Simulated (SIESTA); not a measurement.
## CuCl under changes of volume

One of the cells (21.250 Å³/atom); the others are scaled copies at fixed shape and fractional positions:

```
CELL_PARAMETERS angstrom
3.91000 0.00000 0.00000
-1.95500 3.38616 0.00000
0.00000 0.00000 6.42000
ATOMIC_POSITIONS crystal
Cu 0.66667 0.33333 0.50000
Cu 0.33333 0.66667 0.00000
Cl 0.66667 0.33333 0.88500
Cl 0.33333 0.66667 0.38500
```

* Program: SIESTA 5.4.2
* Functional: LDA
* Potentials or basis: PseudoDojo 0.4 standard (LDA files)
* Basis: DZP (energy shift 0.003 Ry; two zetas on semicore shells)
* Grid cutoff: 800 Ry
* Energy shift: 0.003 Ry
* k mesh: 8 × 8 × 4
* Occupations: fermi-dirac, width 0.05 eV
* Spin: no spin polarisation

| volume (Å³/atom) | energy over the lowest point (meV/atom) | pressure (GPa) | gap on the mesh (eV) | largest force (eV/Å) |
| --- | --- | --- | --- | --- |
| 19.975 | 0.00 | -5.6 | 0.85 | 0.114 |
| 20.400 | 15.97 | -6.4 | 0.80 | 0.094 |
| 20.825 | ? | ? | ? | ? |
| 21.250 | 53.72 | -7.7 | 0.71 | 0.060 |
| 21.675 | 74.96 | -8.3 | 0.67 | 0.045 |
| 22.100 | 97.48 | -8.7 | 0.63 | 0.031 |
| 22.525 | 121.10 | -9.1 | 0.60 | 0.019 |

What does the run at 20.825 Å³/atom give?

Energy over the lowest point 33.97 meV/atom; pressure -7.1 GPa; gap on the mesh 0.75 eV; largest force 0.076 eV/Å.

Worked out: A Birch-Murnaghan fit of order 3 (a polynomial in V^(-2/3)) to the other rows has no minimum within the range. It gives 33.97 meV/atom at 20.825 Å³/atom, against the run's 33.97, and -dE/dV = -7.1 GPa, against -7.1. A straight line through the other rows of the gap, of slope -2.1 eV per unit of ln V (its deformation potential), gives 0.76 eV, against the run's 0.75.

Energies are extrapolated to zero smearing.

Caveats: short orbitals over semicore shells can move pressures by several GPa; the basis of atomic orbitals isn't converged, which shifts pressures, moduli and gaps.

A mesh can miss the band edges.

Time and hardware: 7 timed runs behind this (LDA single point; inputs of 4 atoms) took 55 to 59 s of wall time each (median 57 s), on one thread of Intel Xeon Platinum 8259CL (Skylake/Cascade Lake). Launch command of the longest: `siesta CuCl.fdf > CuCl.out 2>&1`. The hosts were shared with other jobs, which can slow a run.
